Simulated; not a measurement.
Level of theory: DFT PBE, scalar-relativistic, plane waves, PAW, and for the lanthanide a 4f-in-core norm-conserving potential. All cells share a 660 eV cutoff and Γ-centred k meshes spaced at most about 0.3 Å⁻¹ (about 0.25 or finer for metals, 2π included). No spin polarisation.

These are static total energies at zero pressure.

Question: Order these relaxed structures of PrSb by energy, lowest first, with the energy over the lowest of them.
A.

```
Pr Sb
1.0
     4.49498    0.00000    0.00000
     0.00000    4.49498    0.00000
     0.00000    0.00000    3.57897
Pr Sb
1 1
Direct
  0.50000 0.50000 0.00000
  0.00000 0.00000 0.00000
```

B.

```
Pr Sb
1.0
     4.15200    0.00000    0.00000
     0.00000    4.15200    0.00000
     0.00000    0.00000    3.42899
Pr Sb
1 1
Direct
  0.00000 0.00000 0.00000
  0.50000 0.50000 0.50000
```

C.

```
Pr Sb
1.0
     0.00000    3.21758    3.21758
     3.21758    0.00000    3.21758
     3.21758    3.21758    0.00000
Pr Sb
1 1
Direct
  0.00000 0.00000 0.00000
  0.50000 0.50000 0.50000
```

Answer: C (0 meV/atom), B (260 meV/atom), A (707 meV/atom). Forms: C rock salt type, Fm-3m; B tetragonally distorted caesium chloride type, P4/mmm; A P4/mmm. Counting Sb atoms around Pr (those within 1.25 times the shortest such distance or 1.15 times the sum of covalent radii, 1.27 where that leaves under three): C has Pr 6; B has Pr 8; A has Pr 4. Origin: A, invented; B and C, each reached from a cell as deposited in COD, among other starts.

Spin–orbit coupling, which can matter for Sb, is left out. Cells relaxed within their symmetry can be saddle points. Some structure types and database cells were kept out of the candidates from the start, so a known form may be missing.

The lanthanide is trivalent by construction, without f bands, f moments or other valences.
